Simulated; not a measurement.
A run of the program:

File input.yaml:

```yaml
crystal:
  lattice:
    - [2.1534146819, 1.2432745463, 3.5737473948]
    - [-2.1534146819, 1.2432745463, 3.5737473948]
    - [0.0, -2.4865490925, 3.5737473948]
  atoms:
    - { symbol: Sb, position: [0.5, 0.5, 0.5] }
    - { symbol: Sn, position: [0.0, 0.0, 0.0] }
hamiltonian:
  xc: pbe
  pseudopotentials: { kind: paw }
kpoints:
  mp_grid: { grid: [8, 8, 8] }
scf:
  occupations: { method: gaussian, width: 0.024 }
output:
  forces: true
  stress: true
  eigenvalues: true
  write_density: true
  write_potential: true
  elf: true
  volumetric_format: npy
```

Potentials or basis: built-in PAW.

Launch:

```console
$ dft run input.yaml --threads 2 --pin off --max-ram 5632MiB --backend cpu --events-out ev --progress --plain --runs-dir out
```

Hardware: 2 threads of Intel(R) Xeon(R) Processor @ 2.70GHz (shared host).

Question: How long does it take, and how much memory?

Answer: Wall time 3.3 s on 2 threads of Intel(R) Xeon(R) Processor @ 2.70GHz (shared host), peak memory 0.41 GiB. Counts: scf iterations 6, plane waves 1115, k points 65, bands 19.
